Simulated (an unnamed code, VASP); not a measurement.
Given: the input of a run of VASP 6.6.1 on HgS.

The input INCAR:

```
SYSTEM = HgS
  ALGO = Normal
  EDIFF = 1E-6
  ENCUT = 520
  GGA = PE
  ISIF = 2
  ISMEAR = 0
  LASPH = .True.
  LCHARG = .False.
  LREAL = .False.
  LWAVE = .False.
  NBANDS = 16
  NELM = 60
  PREC = Accurate
  SIGMA = 0.026000000000000002
```

The input KPOINTS:

```
k-points
0
Gamma
  8 8 8
  0 0 0
```

The input POSCAR:

```
HgS
1.0
    0.0000000000      2.9258500000      2.9258500000
    2.9258500000      0.0000000000      2.9258500000
    2.9258500000      2.9258500000      0.0000000000
Hg S
1 1
Direct
    0.0000000000      0.0000000000      0.0000000000
    0.7500000000      0.7500000000      0.7500000000
```

Potentials or basis: VASP PAW PBE potentials, release 64 (Hg, S).

Command:

```sh
$ cat potpaw_PBE.64/Hg/POTCAR potpaw_PBE.64/S/POTCAR > POTCAR
$ mpirun -np 1 vasp_std > vasp.out
```

Translate it to the unnamed code. Potentials there: unnamed-code PAW.

As run (the cutoff follows the program's own potentials):

File input.yaml:

```yaml
crystal:
  lattice:
    - [0.0, 2.92585, 2.92585]
    - [2.92585, 0.0, 2.92585]
    - [2.92585, 2.92585, 0.0]
  atoms:
    - { symbol: Hg, position: [0.0, 0.0, 0.0] }
    - { symbol: S, position: [0.75, 0.75, 0.75] }
hamiltonian:
  xc: pbe
  pseudopotentials: { kind: paw }
kpoints:
  mp_grid: { grid: [8, 8, 8] }
scf:
  occupations: { method: gaussian, width: 0.026 }
output:
  forces: true
  stress: true
  eigenvalues: true
```

Potentials or basis: unnamed-code PAW.

Command:

```console
$ dft run input.yaml --threads 2 --pin off --max-ram 5632MiB --backend cpu --events-out ev --progress --plain --runs-dir out
```

Both were run:

|  | VASP | unnamed code | unnamed code less VASP |
| --- | --- | --- | --- |
| gap on the k mesh at the Fermi level (eV) | none | none | - |
| pressure (GPa) | 4.6 | 4.3 | -0.32 |

A gap of «none» marks a metal or a gap that the smearing closes. The functional is the same, so the differences come from potentials, cutoffs and numerics. The two sets of potentials don't hold the same shells in valence.

Spin-orbit coupling is left out, which matters for the levels of Hg.

Cost of the runs:

|  | VASP | unnamed code |
| --- | --- | --- |
| wall time | not given | 2.1 s |
| run on | 1 core | 2 threads |
| processor | AMD EPYC 7571 | Intel Xeon at 2.5 GHz (Skylake/Cascade Lake) |
| launch command | `mpirun -np 1 vasp_std > vasp.out` | `dft run input.yaml --threads 2 --pin off --max-ram 5632MiB --backend cpu --events-out ev --progress --plain --runs-dir out` |

Each time is that of a single run on a host shared with other jobs, which can slow it. A time includes anything else that the run computed. The unnamed code was a development build.
